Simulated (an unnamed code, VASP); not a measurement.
This is a calculation of TiH for the unnamed code.

The input input.yaml:

```yaml
crystal:
  lattice:
    - [3.0053015085, 0.0, 0.0]
    - [0.0, 3.0053015085, 0.0]
    - [0.0, 0.0, 4.657734608]
  atoms:
    - { symbol: Ti, position: [0.0, 0.5, 0.0] }
    - { symbol: Ti, position: [0.5, 0.0, 0.5] }
    - { symbol: H, position: [0.0, 0.0, 0.75] }
    - { symbol: H, position: [0.0, 0.0, 0.25] }
hamiltonian:
  xc: pbe
  pseudopotentials: { kind: paw }
kpoints:
  mp_grid: { grid: [9, 9, 6] }
scf:
  occupations: { method: fermi_dirac, width: 0.05 }
output:
  forces: true
  stress: true
  eigenvalues: true
```

Potentials or basis: unnamed-code PAW.

The run is started by

```bash
$ dft run input.yaml --threads 2 --pin off --max-ram 5120MiB --backend cpu --events-out ev --progress --plain --runs-dir out
```

Problem. Translate it to VASP 6.6.1. Potentials there: VASP PAW PBE potentials, release 64 (Ti_sv, H).

Solution. As run (the cutoff follows the program's own potentials):

INCAR

```
SYSTEM = TiH
PREC     = Accurate       ! precision mode
ENCUT    = 520            ! plane-wave cutoff, eV
EDIFF    = 1E-7           ! SCF threshold, eV
ISMEAR   = -1             ! smearing method
SIGMA    = 0.05           ! smearing width, eV
LREAL    = .FALSE.        ! projectors in reciprocal space
LASPH    = .TRUE.         ! aspherical terms in the spheres
NELM     = 80             ! most SCF steps
ALGO     = Normal         ! electronic algorithm
ISIF     = 2              ! what is computed and relaxed
LWAVE    = .FALSE.        ! write WAVECAR
LCHARG   = .FALSE.        ! write CHGCAR
GGA      = PE             ! functional
NBANDS   = 21             ! bands
```

Contents of KPOINTS:

```
regular mesh
0
G
  9 9 6
  0 0 0
```

POSCAR

```
TiH
1.0
    3.0053015085      0.0000000000      0.0000000000
    0.0000000000      3.0053015085      0.0000000000
    0.0000000000      0.0000000000      4.6577346080
Ti H
2 2
Direct
    0.0000000000      0.5000000000      0.0000000000
    0.5000000000      0.0000000000      0.5000000000
    0.0000000000      0.0000000000      0.7500000000
    0.0000000000      0.0000000000      0.2500000000
```

Potentials or basis: VASP PAW PBE potentials, release 64 (Ti_sv, H).

Command:

```console
$ cat potpaw_PBE.64/Ti_sv/POTCAR potpaw_PBE.64/H/POTCAR > POTCAR
$ mpirun -np 1 vasp_std > vasp.out
```

Both were run:

|  | VASP | unnamed code | unnamed code less VASP |
| --- | --- | --- | --- |
| gap on the k mesh at the Fermi level (eV) | none | none | - |
| pressure (GPa) | -5.8 | -5.8 | +0.03 |
| largest component of the traceless stress (GPa) | 0.11 | 0.10 | -0.011 |

A gap of «none» marks a metal or a gap that the smearing closes.

Run times:

- unnamed code: 1 s of wall time on 2 threads of an Intel Xeon Platinum 8375C (Ice Lake), started by `dft run input.yaml --threads 2 --pin off --max-ram 5120MiB --backend cpu --events-out ev --progress --plain --runs-dir out`.

Each time is that of a single run on a host shared with other jobs, which can slow it. A run may also have computed things that aren't shown. The unnamed code was a development build.
